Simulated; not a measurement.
**Sr3SnO under changes of volume**

One of the cells (26.844 Å³/atom); the others are scaled copies at fixed shape and fractional positions:

```
CELL_PARAMETERS angstrom
5.12000 0.00000 0.00000
0.00000 5.12000 0.00000
0.00000 0.00000 5.12000
ATOMIC_POSITIONS crystal
Sn 0.00000 0.00000 0.00000
Sr 0.50000 0.50000 0.00000
Sr 0.50000 0.00000 0.50000
Sr 0.00000 0.50000 0.50000
O 0.50000 0.50000 0.50000
```

```yaml
Program: an electronic-structure code
Functional: rPW86-PBE
Dispersion: rVV10
Potentials_or_basis: built-in PAW
Cutoff: "420 eV (not typed: the program's choice for these potentials)"
k_mesh: 5 × 5 × 5
Occupations: fermi-dirac, width 0.05 eV
Spin: no spin polarisation
```

```tsv
volume (Å³/atom)	energy over the lowest point (meV/atom)	pressure (GPa)
25.233	33.44	5.0
25.770	?	?
26.307	8.96	2.4
26.844	2.74	1.3
27.380	0.00	0.3
27.917	0.44	-0.6
28.454	3.68	-1.4
```

What does the run at 25.770 Å³/atom give?

Energy over the lowest point 19.07 meV/atom; pressure 3.6 GPa.

Worked out: A Birch-Murnaghan fit of order 3 (a polynomial in V^(-2/3)) to the other rows has its minimum at 27.57 Å³/atom with B0 = V·E''(V) = 46 GPa and B' = 4.3. It gives 19.05 meV/atom at 25.770 Å³/atom, against the run's 19.07, and -dE/dV = 3.6 GPa, against 3.6.

Energies are extrapolated to zero smearing.

Caveats: pairwise dispersion overbinds metals, which lowers pressure and volume; the PAW data sets come from PBE, with cores solved anew for the run's functional, which leaves a small shift of forces and pressure.

Cost: 7 timed runs behind this (inputs of 5 atoms) took 2.4 to 3 s of wall time each (median 2.6 s), on 2 threads of Arm Neoverse V2. Launch command: `dft run input.yaml --threads 2 --pin off --max-ram 5120MiB --backend cpu --events-out ev --progress --plain --runs-dir out`. The hosts were shared, and the program was a development build.
